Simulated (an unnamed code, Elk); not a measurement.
## Code against code: CaPd (Pm-3m)

```xyz
2
Lattice="3.5057 0.0000 0.0000 0.0000 3.5057 0.0000 0.0000 0.0000 3.5057" Properties=species:S:1:pos:R:3 pbc="T T T"
Ca    0.0000    0.0000    0.0000
Pd    1.7528    1.7528    1.7528
```

Cell and positions are as listed in the database, not relaxed. Both programs use PBEsol, scalar-relativistic bands, a 8×8×8 mesh for the density and a 12×12×12 mesh for the levels. Elk 11.2.3 with local patches: APW+lo, RKmax 7.5, extra and conduction local orbitals on the fine mesh. The unnamed code: LAPW with a basis error target of 1 meV/atom.

Q: How do the interband spectra along x compare, as means of ε₂ over windows of 3 eV (independent particles; Gaussian lines of σ = 0.15 eV in the unnamed code, Lorentzian lines of half width 0.11 eV in Elk)?

A: 

```csv
window (eV),Elk,unnamed code,unnamed code/Elk
3 to 6,4.72,4.77,1.01
6 to 9,2.82,2.81,0.99
9 to 12,0.81,0.77,0.95
12 to 15,0.89,0.88,0.99
15 to 18,0.88,0.88,1.00
```

Lorentzian tails move some weight between windows, most of all next to a gap or a strong peak.

Limits of these numbers: these sums move with the mesh, by several per cent and more for small sheets; Fermi surface not resolved by the mesh.

Wall-clock times with 2 atoms in the input: PBEsol band structure in the unnamed code, 21 s on one thread of Intel Xeon 6975P-C (Granite Rapids). Each time covers all that its run computed. The hosts were shared, and the unnamed code was a development build.
